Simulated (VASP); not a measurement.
# YB12 (Fm-3m) in VASP: electric field gradients with PBE

Aim: the electric field gradients of YB12 with PBE.

Program: VASP 6.6.1. These are calculated values, not measurements. Logs are shortened: lines on timing, memory, paths and dates and some standing lists are left out, and cuts for length are marked.

## 1. The crystal as given

Symmetry: Fm-3m, No. 225, cubic system. The conventional cell has a = 7.500 Å, b = 7.500 Å, c = 7.500 Å, α = 90.00°, β = 90.00°, γ = 90.00°. Y (site symmetry m-3m) has 24 B at 2.78 Å as nearest neighbours. Around B (site symmetry mm2) lie 5 B at 1.68 to 1.81 Å.

## 2. Electric field gradients, PBE

INCAR

```
PREC     = Accurate       # precision mode
ENCUT    = 520            # plane-wave cutoff, eV
EDIFF    = 1E-8           # SCF threshold, eV
ISMEAR   = -1             # smearing method
SIGMA    = 0.05           # smearing width, eV
LREAL    = False          # projectors in reciprocal space
LASPH    = True           # aspherical terms in the spheres
NELM     = 100            # most SCF steps
ALGO     = Normal         # electronic algorithm
ISIF     = 2              # what is computed and relaxed
LWAVE    = False          # write WAVECAR
LCHARG   = False          # write CHGCAR
GGA      = PE             # functional
LEFG     = True         
NBANDS   = 36             # bands
```

KPOINTS

```
regular mesh
0
Gamma
  8 8 8
```

POSCAR

```
YB12
1.0
    0.0000000000      3.7500000000      3.7500000000
    3.7500000000      0.0000000000      3.7500000000
    3.7500000000      3.7500000000      0.0000000000
Y B
1 12
Direct
    0.0000000000      0.0000000000      0.0000000000
    0.8412000000      0.5000000000      0.5000000000
    0.8412000000      0.5000000000      0.1588000000
    0.5000000000      0.8412000000      0.1588000000
    0.5000000000      0.8412000000      0.5000000000
    0.1588000000      0.5000000000      0.5000000000
    0.5000000000      0.1588000000      0.5000000000
    0.5000000000      0.1588000000      0.8412000000
    0.1588000000      0.5000000000      0.8412000000
    0.1588000000      0.8412000000      0.5000000000
    0.5000000000      0.5000000000      0.8412000000
    0.5000000000      0.5000000000      0.1588000000
    0.8412000000      0.1588000000      0.5000000000
```

Potentials or basis: VASP PAW PBE potentials, release 64 (Y_sv, B).

Run with:

```bash
cat potpaw_PBE.64/Y_sv/POTCAR potpaw_PBE.64/B/POTCAR > POTCAR
mpirun -np 1 vasp_std > vasp.out
```

OUTCAR:

```text
PREC = Accurate
   ENCUT = 520
   EDIFF = 1E-8
   ISMEAR = -1
   LREAL = False
   LASPH = True
   NELM = 100
   ISIF = 2
   GGA = PE

 ion  position               nearest neighbor table
   1  0.000  0.000  0.000-   3 2.78   4 2.78   8 2.78   9 2.78  10 2.78  13 2.78   2 2.78   5 2.78
                             6 2.78   7 2.78  10 2.78  13 2.78   2 2.78   3 2.78   6 2.78   9 2.78
   2  0.841  0.500  0.500-   6 1.68   5 1.81   3 1.81  11 1.81  13 1.81   1 2.78   1 2.78
   3  0.841  0.500  0.159-   9 1.68   4 1.81   2 1.81  12 1.81  13 1.81   1 2.78   1 2.78
   4  0.500  0.841  0.159-   8 1.68   5 1.81   3 1.81  10 1.81  12 1.81   1 2.78   1 2.78
   5  0.500  0.841  0.500-   7 1.68   4 1.81   2 1.81  10 1.81  11 1.81   1 2.78   1 2.78
   6  0.159  0.500  0.500-   2 1.68   7 1.81   9 1.81  10 1.81  12 1.81   1 2.78   1 2.78
   7  0.500  0.159  0.500-   5 1.68   6 1.81   8 1.81  12 1.81  13 1.81   1 2.78   1 2.78
   8  0.500  0.159  0.841-   4 1.68   7 1.81   9 1.81  11 1.81  13 1.81   1 2.78   1 2.78
   9  0.159  0.500  0.841-   3 1.68   6 1.81   8 1.81  10 1.81  11 1.81   1 2.78   1 2.78
  10  0.159  0.841  0.500-  13 1.68   5 1.81   6 1.81   9 1.81   4 1.81   1 2.78   1 2.78
  11  0.500  0.500  0.841-  12 1.68   5 1.81   8 1.81   9 1.81   2 1.81   1 2.78   1 2.78
  12  0.500  0.500  0.159-  11 1.68   4 1.81   6 1.81   7 1.81   3 1.81   1 2.78   1 2.78
  13  0.841  0.159  0.500-  10 1.68   3 1.81   7 1.81   8 1.81   2 1.81   1 2.78   1 2.78

  LATTYP: Found a face centered cubic cell.
 ALAT       =     7.5000000000

  Lattice vectors:

 A1 = (   0.0000000000,   3.7500000000,   3.7500000000)
 A2 = (   3.7500000000,   0.0000000000,   3.7500000000)
 A3 = (   3.7500000000,   3.7500000000,   0.0000000000)

Analysis of symmetry for initial positions (statically):
=====================================================================
 Subroutine PRICEL returns:
 Original cell was already a primitive cell.

 Routine SETGRP: Setting up the symmetry group for a
 face centered cubic supercell.

 Subroutine GETGRP returns: Found 48 space group operations
 (whereof 48 operations were pure point group operations)
 out of a pool of 48 trial point group operations.

The static configuration has the point symmetry O_h .

Analysis of symmetry for dynamics (positions and initial velocities):
=====================================================================
 Subroutine PRICEL returns:
 Original cell was already a primitive cell.

 Routine SETGRP: Setting up the symmetry group for a
 face centered cubic supercell.

 Subroutine GETGRP returns: Found 48 space group operations
 (whereof 48 operations were pure point group operations)
 out of a pool of 48 trial point group operations.

The dynamic configuration has the point symmetry O_h .

 Subroutine INISYM returns: Found 48 space group operations
 (whereof 48 operations are pure point group operations),
 and found     1 'primitive' translations

----------------------------------------------------------------------------------------

                                     Primitive cell

  volume of cell :     105.4688

  direct lattice vectors                    reciprocal lattice vectors
     0.000000000  3.750000000  3.750000000    -0.133333333  0.133333333  0.133333333
     3.750000000  0.000000000  3.750000000     0.133333333 -0.133333333  0.133333333
     3.750000000  3.750000000  0.000000000     0.133333333  0.133333333 -0.133333333

  length of vectors
     5.303300859  5.303300859  5.303300859     0.230940108  0.230940108  0.230940108

  position of ions in fractional coordinates (direct lattice)
     0.000000000  0.000000000  0.000000000
     0.841200000  0.500000000  0.500000000
     0.841200000  0.500000000  0.158800000
     0.500000000  0.841200000  0.158800000
     0.500000000  0.841200000  0.500000000
     0.158800000  0.500000000  0.500000000
     0.500000000  0.158800000  0.500000000
     0.500000000  0.158800000  0.841200000
     0.158800000  0.500000000  0.841200000
     0.158800000  0.841200000  0.500000000
     0.500000000  0.500000000  0.841200000
     0.500000000  0.500000000  0.158800000
     0.841200000  0.158800000  0.500000000

[... 121 lines left out ...]
 maximum number of plane-waves:      2874
   NGX = 19   NGY = 19   NGZ = 19

 number of electron      46.9999999 magnetization

 Free energy of the ion-electron system (eV)
  ---------------------------------------------------
  ext. energy  EPLUGINS =         0.00000000
  ---------------------------------------------------
  free energy    TOTEN  =       -90.03597731 eV

  energy without entropy =      -90.02265808  energy(sigma->0) =      -90.02931769

 E-fermi :   6.0308     XC(G=0): -11.7490

 val. band max:        5.9877776245   @ k =  -0.3750   0.2500   0.0000
 cond. band min:       6.0543808227   @ k =   0.5000   0.3750   0.1250
 fundamental gap:      0.0666031982
 Fermi energy:         6.0308156609

 k-point     1 :       0.0000    0.0000    0.0000
  band No.  band energies     occupation
      1     -35.7996      2.00000
      2     -15.9614      2.00000
      3     -15.9614      2.00000
      4     -15.9614      2.00000
      5      -8.6325      2.00000
      6      -3.4640      2.00000
[... 901 lines left out ...]
     34      12.2559      0.00000
     35      12.6961      0.00000

 [... further k-points ...]

 [bands above 35 left out]

------------------------ aborting loop because EDIFF is reached ----------------------------------------

  FORCE on cell =-STRESS in cart. coord.  units (eV):
  Direction    XX          YY          ZZ          XY          YZ          ZX
  --------------------------------------------------------------------------------------
  -------------------------------------------------------------------------------------
  Total       -0.3506676     -0.3506676     -0.3506676      0.0000000     -0.0000000      0.0000000
  in kB       -5.3269961     -5.3269961     -5.3269961      0.0000000     -0.0000000      0.0000000
  external PRESSURE =      -5.3269961 kB  Pullay stress =       0.0000000 kB

 VOLUME and BASIS-vectors are now :
 -----------------------------------------------------------------------------
  energy-cutoff  :      520.00
  volume of cell :      105.47
      direct lattice vectors                 reciprocal lattice vectors
     0.000000000  3.750000000  3.750000000    -0.133333333  0.133333333  0.133333333
     3.750000000  0.000000000  3.750000000     0.133333333 -0.133333333  0.133333333
     3.750000000  3.750000000  0.000000000     0.133333333  0.133333333 -0.133333333

 POSITION                                       TOTAL-FORCE (eV/Angst)
 -----------------------------------------------------------------------------------
      0.00000      0.00000      0.00000         0.000000     -0.000000     -0.000000
      3.75000      5.02950      5.02950         0.000000     -0.544885     -0.544885
      2.47050      3.75000      5.02950         0.544885     -0.000000     -0.544885
      3.75000      2.47050      5.02950         0.000000      0.544885     -0.544885
      5.02950      3.75000      5.02950        -0.544885     -0.000000     -0.544885
      3.75000      2.47050      2.47050        -0.000000      0.544885      0.544885
      2.47050      3.75000      2.47050         0.544885     -0.000000      0.544885
      3.75000      5.02950      2.47050         0.000000     -0.544885      0.544885
      5.02950      3.75000      2.47050        -0.544885     -0.000000      0.544885
      5.02950      2.47050      3.75000        -0.544885      0.544885     -0.000000
      5.02950      5.02950      3.75000        -0.544885     -0.544885     -0.000000
      2.47050      2.47050      3.75000         0.544885      0.544885     -0.000000
      2.47050      5.02950      3.75000         0.544885     -0.544885     -0.000000
 -----------------------------------------------------------------------------------
    total drift:                                0.000000     -0.000000      0.000000

  FREE ENERGIE OF THE ION-ELECTRON SYSTEM (eV)
  ---------------------------------------------------
  free  energy   TOTEN  =       -90.0359773052 eV

  energy  without entropy=      -90.0226580774  energy(sigma->0) =      -90.02931769

 Electric field gradients (V/A^2)
---------------------------------------------------------------------
 ion       V_xx      V_yy      V_zz      V_xy      V_xz      V_yz
---------------------------------------------------------------------
   1       0.000     0.000     0.000    -0.000    -0.000    -0.000
   2       0.393    -0.197    -0.197     0.000     0.000   -13.711
   3      -0.197     0.393    -0.197     0.000    13.712     0.000
   4       0.393    -0.197    -0.197     0.000     0.000    13.712
   5      -0.197     0.393    -0.197     0.000   -13.711     0.000
   6       0.393    -0.197    -0.197     0.000     0.000   -13.711
   7      -0.197     0.393    -0.197     0.000   -13.711     0.000
   8       0.393    -0.197    -0.197     0.000     0.000    13.712
   9      -0.197     0.393    -0.197     0.000    13.712     0.000
  10      -0.197    -0.197     0.393    13.712     0.000     0.000
  11      -0.197    -0.197     0.393   -13.711     0.000     0.000
  12      -0.197    -0.197     0.393   -13.711     0.000     0.000
  13      -0.197    -0.197     0.393    13.712     0.000     0.000
---------------------------------------------------------------------

 Electric field gradients after diagonalization (V/A^2)
 (convention: |V_zz| > |V_xx| > |V_yy|)
----------------------------------------------------------------------
 ion       V_xx      V_yy      V_zz     asymmetry (V_yy - V_xx)/ V_zz
----------------------------------------------------------------------
   1       0.000     0.000    -0.000       0.000
   2      13.515     0.393   -13.908       0.943
   3      13.515     0.393   -13.908       0.943
   4      13.515     0.393   -13.908       0.943
   5      13.515     0.393   -13.908       0.943
   6      13.515     0.393   -13.908       0.943
   7      13.515     0.393   -13.908       0.943
   8      13.515     0.393   -13.908       0.943
   9      13.515     0.393   -13.908       0.943
  10      13.515     0.393   -13.908       0.943
  11      13.515     0.393   -13.908       0.943
  12      13.515     0.393   -13.908       0.943
  13      13.515     0.393   -13.908       0.943
----------------------------------------------------------------------

           NMR quadrupolar parameters

 Cq : quadrupolar parameter    Cq=e*Q*V_zz/h
 eta: asymmetry parameters     (V_yy - V_xx)/ V_zz
 Q  : nuclear electric quadrupole moment in mb (millibarn)
----------------------------------------------------------------------
 ion       Cq(MHz)       eta       Q (mb)
----------------------------------------------------------------------
   1      -0.000       0.000       1.000
   2      -0.034       0.943       1.000
   3      -0.034       0.943       1.000
   4      -0.034       0.943       1.000
   5      -0.034       0.943       1.000
   6      -0.034       0.943       1.000
   7      -0.034       0.943       1.000
   8      -0.034       0.943       1.000
   9      -0.034       0.943       1.000
  10      -0.034       0.943       1.000
  11      -0.034       0.943       1.000
  12      -0.034       0.943       1.000
  13      -0.034       0.943       1.000
----------------------------------------------------------------------
```

Run time: 2.1 min. Hardware: 1 thread of Intel Xeon Platinum 8559C (Emerald Rapids), shared host; peak memory 0.29 GiB.

What came out:

| Property | Result |
| --- | --- |
| Free energy | -90.0360 eV |
| Pressure | -0.5 GPa |
| Largest force | 0.771 eV/Å |
| Band gap on the k mesh | none (metal or under the smearing width) |

Forces on the atoms (eV/Å):
```
Y    0.000  0.000  0.000
B    0.000 -0.545 -0.545
B    0.545  0.000 -0.545
B    0.000  0.545 -0.545
B   -0.545  0.000 -0.545
B    0.000  0.545  0.545
B    0.545  0.000  0.545
B    0.000 -0.545  0.545
B   -0.545  0.000  0.545
B   -0.545  0.545  0.000
B   -0.545 -0.545  0.000
B    0.545  0.545  0.000
B    0.545 -0.545  0.000
```

Electric field gradients, principal values (V/Å²):
```csv
atom,Vxx,Vyy,Vzz
1 Y,0.000,0.000,0.000
2 B,0.393,13.515,-13.908
3 B,0.393,13.515,-13.908
4 B,0.393,13.515,-13.908
5 B,0.393,13.515,-13.908
6 B,0.393,13.515,-13.908
7 B,0.393,13.515,-13.908
8 B,0.393,13.515,-13.908
9 B,0.393,13.515,-13.908
10 B,0.393,13.515,-13.908
11 B,0.393,13.515,-13.908
12 B,0.393,13.515,-13.908
13 B,0.393,13.515,-13.908
```
